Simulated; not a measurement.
**CaSi₂: eigenvalues along the path**

```
Ca Si
1.0
     3.85000    0.00000    0.00000
    -1.92500    3.33420    0.00000
     0.00000    0.00000    5.20000
Ca Si
1 2
Direct
  0.00000 0.00000 0.00000
  0.33333 0.66667 0.40000
  0.66667 0.33333 0.60000
```

Atoms are numbered in the order listed.

The cell is COD entry 1536814, as deposited and not checked against the literature; nothing was relaxed.

Computed with DFT, PBE, all-electron LAPW, scalar-relativistic.

The runs use a Γ-centred 11×11×7 k mesh, Fermi–Dirac smearing of 0.08 eV, basis error target 0.5 meV/atom, no spin polarisation.

Path points, in fractions of the reciprocal vectors: Γ (0.000, 0.000, 0.000), M (0.500, 0.000, 0.000), K (0.333, 0.333, 0.000), A (0.000, 0.000, 0.500), L (0.500, 0.000, 0.500), H (0.333, 0.333, 0.500). Levels in eV from the Fermi level; bands 16 to 22, counted from the lowest band of the run. The gap is zero.

```
# k(1/Å) point b16 b17 b18 b19 b20 b21 b22
0.000 Γ -11.45 -4.75 -2.70 -1.14 -1.14 1.73 2.31
0.067 - -11.43 -4.75 -2.68 -1.27 -1.17 1.83 2.16
0.135 - -11.38 -4.75 -2.63 -1.61 -1.24 1.81 2.14
0.202 - -11.31 -4.75 -2.54 -2.04 -1.36 1.51 2.24
0.269 - -11.20 -4.77 -2.51 -2.42 -1.50 1.20 2.20
0.337 - -11.05 -4.82 -2.95 -2.28 -1.65 0.92 2.14
0.404 - -10.88 -4.96 -3.30 -2.11 -1.81 0.67 1.91
0.471 - -10.69 -5.20 -3.52 -1.95 -1.93 0.47 1.59
0.538 - -10.46 -5.56 -3.62 -2.09 -1.76 0.31 1.26
0.606 - -10.21 -5.98 -3.63 -2.21 -1.60 0.21 0.96
0.673 - -9.94 -6.41 -3.60 -2.31 -1.47 0.14 0.72
0.740 - -9.65 -6.84 -3.55 -2.39 -1.38 0.07 0.59
0.808 - -9.37 -7.23 -3.49 -2.45 -1.32 -0.03 0.60
0.875 - -9.13 -7.53 -3.46 -2.49 -1.29 -0.12 0.67
0.942 M -9.03 -7.66 -3.45 -2.50 -1.28 -0.16 0.71
0.981 - -9.02 -7.66 -3.45 -2.54 -1.28 -0.11 0.73
1.020 - -9.01 -7.65 -3.47 -2.65 -1.31 0.01 0.80
1.059 - -8.98 -7.64 -3.51 -2.79 -1.35 0.17 0.92
1.098 - -8.95 -7.64 -3.59 -2.91 -1.40 0.32 1.13
1.137 - -8.90 -7.63 -3.74 -2.97 -1.47 0.44 1.16
1.175 - -8.85 -7.62 -3.94 -2.98 -1.55 0.55 1.14
1.214 - -8.78 -7.62 -4.15 -2.96 -1.64 0.64 1.13
1.253 - -8.71 -7.63 -4.36 -2.91 -1.73 0.73 1.11
1.292 - -8.62 -7.64 -4.55 -2.85 -1.83 0.82 1.09
1.331 - -8.52 -7.68 -4.72 -2.77 -1.94 0.89 1.08
1.370 - -8.42 -7.74 -4.85 -2.69 -2.05 0.96 1.07
1.409 - -8.31 -7.82 -4.95 -2.59 -2.16 1.01 1.06
1.447 - -8.18 -7.92 -5.01 -2.49 -2.27 1.05 1.06
1.486 K -8.05 -8.05 -5.03 -2.38 -2.38 1.06 1.06
1.564 - -8.36 -7.75 -4.96 -2.60 -2.15 1.00 1.07
1.642 - -8.72 -7.42 -4.78 -2.81 -1.92 0.87 1.11
1.719 - -9.09 -7.06 -4.51 -3.00 -1.70 0.71 1.16
1.797 - -9.46 -6.67 -4.18 -3.18 -1.55 0.60 1.24
1.875 - -9.81 -6.26 -3.81 -3.32 -1.51 0.60 1.34
1.953 - -10.14 -5.84 -3.42 -3.41 -1.58 0.73 1.45
2.030 - -10.44 -5.44 -3.44 -2.99 -1.74 0.94 1.57
2.108 - -10.70 -5.11 -3.35 -2.56 -1.94 1.13 1.71
2.186 - -10.93 -4.89 -3.10 -2.18 -2.12 1.27 1.84
2.263 - -11.11 -4.79 -2.71 -2.34 -1.79 1.38 1.98
2.341 - -11.26 -4.75 -2.49 -2.22 -1.50 1.56 2.09
2.419 - -11.36 -4.75 -2.61 -1.72 -1.29 1.81 2.11
2.497 - -11.43 -4.75 -2.68 -1.31 -1.18 1.87 2.11
2.574 Γ -11.45 -4.75 -2.70 -1.14 -1.14 1.73 2.31
2.617 - -11.44 -4.79 -2.65 -1.14 -1.14 1.73 2.26
2.661 - -11.44 -4.90 -2.51 -1.13 -1.13 1.73 2.14
2.704 - -11.42 -5.05 -2.31 -1.11 -1.11 1.74 1.99
2.747 - -11.40 -5.23 -2.06 -1.09 -1.09 1.75 1.85
2.790 - -11.37 -5.41 -1.78 -1.06 -1.06 1.70 1.70
2.833 - -11.34 -5.59 -1.48 -1.03 -1.03 1.56 1.56
2.876 - -11.31 -5.77 -1.17 -1.00 -1.00 1.44 1.44
2.919 - -11.28 -5.93 -0.96 -0.96 -0.85 1.32 1.32
2.963 - -11.25 -6.07 -0.93 -0.93 -0.53 1.22 1.22
3.006 - -11.22 -6.19 -0.89 -0.89 -0.20 1.13 1.13
3.049 - -11.20 -6.29 -0.86 -0.86 0.12 1.05 1.05
3.092 - -11.18 -6.36 -0.84 -0.84 0.44 1.00 1.00
3.135 - -11.17 -6.41 -0.82 -0.82 0.76 0.97 0.97
3.178 A -11.16 -6.42 -0.82 -0.82 0.96 0.96 1.01
3.246 - -11.15 -6.41 -1.00 -0.87 0.73 1.01 1.14
3.313 - -11.11 -6.36 -1.43 -1.02 0.47 1.16 1.19
3.380 - -11.04 -6.29 -1.96 -1.22 0.20 1.26 1.35
3.448 - -10.94 -6.19 -2.53 -1.43 -0.08 1.35 1.56
3.515 - -10.81 -6.07 -3.09 -1.65 -0.37 1.43 1.50
3.582 - -10.66 -5.94 -3.62 -1.85 -0.66 1.33 1.59
3.649 - -10.48 -5.85 -4.08 -2.04 -0.96 1.20 1.69
3.717 - -10.28 -5.84 -4.39 -2.21 -1.26 1.07 1.75
3.784 - -10.06 -6.01 -4.49 -2.35 -1.56 0.96 1.74
3.851 - -9.82 -6.32 -4.39 -2.47 -1.87 0.86 1.65
3.919 - -9.57 -6.68 -4.19 -2.57 -2.18 0.78 1.54
3.986 - -9.33 -7.01 -3.94 -2.64 -2.48 0.73 1.44
4.053 - -9.14 -7.26 -3.71 -2.74 -2.68 0.69 1.37
4.121 L -9.07 -7.36 -3.59 -2.87 -2.69 0.68 1.35
4.159 - -9.06 -7.36 -3.59 -2.87 -2.72 0.72 1.34
4.198 - -9.05 -7.37 -3.60 -2.86 -2.80 0.86 1.32
4.237 - -9.02 -7.37 -3.61 -2.92 -2.84 1.05 1.27
4.276 - -8.98 -7.38 -3.65 -3.04 -2.81 1.20 1.30
4.315 - -8.93 -7.39 -3.72 -3.14 -2.78 1.11 1.58
4.354 - -8.88 -7.41 -3.83 -3.19 -2.75 1.00 1.85
4.393 - -8.81 -7.44 -3.98 -3.20 -2.72 0.86 2.10
4.431 - -8.73 -7.48 -4.13 -3.18 -2.69 0.72 2.12
4.470 - -8.64 -7.53 -4.28 -3.14 -2.67 0.58 2.15
4.509 - -8.54 -7.60 -4.40 -3.09 -2.65 0.45 2.19
4.548 - -8.43 -7.68 -4.50 -3.03 -2.66 0.34 2.23
4.587 - -8.31 -7.79 -4.57 -2.96 -2.68 0.25 2.27
4.626 - -8.18 -7.91 -4.61 -2.89 -2.73 0.20 2.32
4.665 H -8.04 -8.04 -4.63 -2.81 -2.81 0.18 2.36
4.742 - -8.35 -7.74 -4.58 -3.02 -2.62 0.25 2.28
4.820 - -8.69 -7.40 -4.44 -3.31 -2.41 0.43 2.22
4.898 - -9.04 -7.03 -4.23 -3.62 -2.17 0.69 2.18
4.975 - -9.37 -6.64 -3.96 -3.93 -1.91 0.99 2.17
5.053 - -9.69 -6.26 -4.19 -3.66 -1.63 1.28 2.19
5.131 - -9.99 -5.95 -4.32 -3.31 -1.34 1.50 2.03
5.209 - -10.26 -5.80 -4.22 -2.94 -1.03 1.60 1.85
5.286 - -10.49 -5.84 -3.88 -2.56 -0.72 1.56 1.69
5.364 - -10.70 -5.97 -3.38 -2.16 -0.41 1.44 1.56
5.442 - -10.86 -6.11 -2.80 -1.78 -0.11 1.31 1.44
5.519 - -10.99 -6.24 -2.18 -1.41 0.17 1.20 1.33
5.597 - -11.09 -6.34 -1.57 -1.11 0.43 1.10 1.23
5.675 - -11.14 -6.40 -1.05 -0.89 0.70 1.02 1.15
5.753 A -11.16 -6.42 -0.82 -0.82 0.96 0.96 1.01
```

Time and hardware: the run behind this (3 atoms in its input) needed 20 s of wall time on one thread of AMD EPYC 9R14 (Zen 4). Launch command: `dft run input.yaml --threads 1 --pin off --max-ram 3072MiB --backend cpu --events-out ev --progress --plain --runs-dir out`. The host was shared, and the program was a development build.
